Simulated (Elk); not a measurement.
I in Elk: the effect of functional

Crystal: I.

```
CELL_PARAMETERS angstrom
3.63503 -2.39502 0.00000
3.63503 2.39502 0.00000
0.00000 0.00000 9.79344
ATOMIC_POSITIONS crystal
I 0.64930 0.35070 0.38440
I 0.14930 0.85070 0.11560
I 0.35070 0.64930 0.61560
I 0.85070 0.14930 0.88440
```

Alike in all runs:

* Program: Elk 11.2.3 (patched build)
* Task: band structure
* Potentials or basis: APW+lo
* rgkmax: 8
* k mesh: 7 × 7 × 3
* Occupations: fermi-dirac, width 0.05 eV
* Spin: no spin polarisation

One run gave: gap on the mesh 1.72 eV. Which functional did it use?
A. PBE
B. PBEsol
C. TB-mBJ
D. LDA

C.

```csv
functional,gap on the mesh (eV)
PBEsol,1.26
LDA,1.21
PBE,1.31
TB-mBJ,1.72
```

Caveats: spin-orbit coupling is left out, which moves the levels of the heavy elements; some core charge leaks from the spheres; this is a model potential without an energy functional, so only levels have meaning (some runs).

A k mesh can miss the band edges.

Wall times with 4 atoms in the input: LDA band structure, 29 s; PBEsol band structure, 29 s; PBE band structure, 29 s; TB-mBJ band structure, 2.3 min. They ran on 8 threads of AMD EPYC 9R45 (Zen 5). Each time covers all that its run computed. The hosts were shared with other jobs.
